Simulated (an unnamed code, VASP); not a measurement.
AlAs in VASP and in the unnamed code

The input INCAR:

```
SYSTEM = AlAs
ALGO = Normal ; EDIFF = 1E-7
ENCUT = 520 ; GGA = PE
ISIF = 2 ; ISMEAR = -1
LASPH = .TRUE. ; LCHARG = .FALSE.
LREAL = .FALSE. ; LWAVE = .FALSE.
NBANDS = 11 ; NELM = 100
PREC = Accurate ; SIGMA = 0.05
```

The input KPOINTS:

```
k-points
0
G
  9 9 9
  0 0 0
```

The input POSCAR:

```
AlAs
1.0
    0.0000000000      2.6833081020      2.6833081020
    2.6833081020      0.0000000000      2.6833081020
    2.6833081020      2.6833081020      0.0000000000
As Al
1 1
Direct
    0.0000000000      0.0000000000      0.0000000000
    0.5000000000      0.5000000000      0.5000000000
```

Contents of input.yaml:

```yaml
crystal:
  lattice:
    - [0.0, 2.683308102, 2.683308102]
    - [2.683308102, 0.0, 2.683308102]
    - [2.683308102, 2.683308102, 0.0]
  atoms:
    - { symbol: As, position: [0.0, 0.0, 0.0] }
    - { symbol: Al, position: [0.5, 0.5, 0.5] }
hamiltonian:
  xc: pbe
  pseudopotentials: { kind: paw }
kpoints:
  mp_grid: { grid: [9, 9, 9] }
scf:
  occupations: { method: fermi_dirac, width: 0.05 }
output:
  forces: true
  stress: true
  eigenvalues: true
```

Change from the starting cell: volume scaled by 1.04.

Alike in both runs: task single point; functional PBE; k mesh 9 × 9 × 9; occupations fermi-dirac, width 0.05 eV; no spin polarisation.

```csv
,VASP,unnamed code
version,VASP 6.6.1,unnamed code
potentials or method,"VASP PAW PBE potentials, release 64 (As, Al)",unnamed-code PAW
plane-wave cutoff (eV),520,420
valence electrons in the cell,8,18
```

The unnamed code gave:

- gap on the k mesh at the Fermi level (eV): none
- pressure (GPa): -2.8

Question: Estimate VASP's values.

Answer: gap on the k mesh at the Fermi level (eV): none; pressure (GPa): -2.6.

A gap of «none» marks a metal or a gap that the smearing closes. The two sets of potentials don't hold the same shells in valence.

How long it took:

|  | VASP | unnamed code |
| --- | --- | --- |
| wall time | not given | 0.82 s |
| run on | 1 core | 2 threads |
| processor | Intel Xeon Platinum 8259CL (Skylake/Cascade Lake) | Arm Neoverse V1 |
| launch command | `mpirun -np 1 vasp_std > vasp.out` | `dft run input.yaml --threads 2 --pin off --max-ram 5120MiB --backend cpu --events-out ev --progress --plain --runs-dir out` |

Each run was timed once on a host shared with other jobs, which can slow it. A time includes anything else that the run computed. The unnamed code was a development build. These times show the scale of the cost.
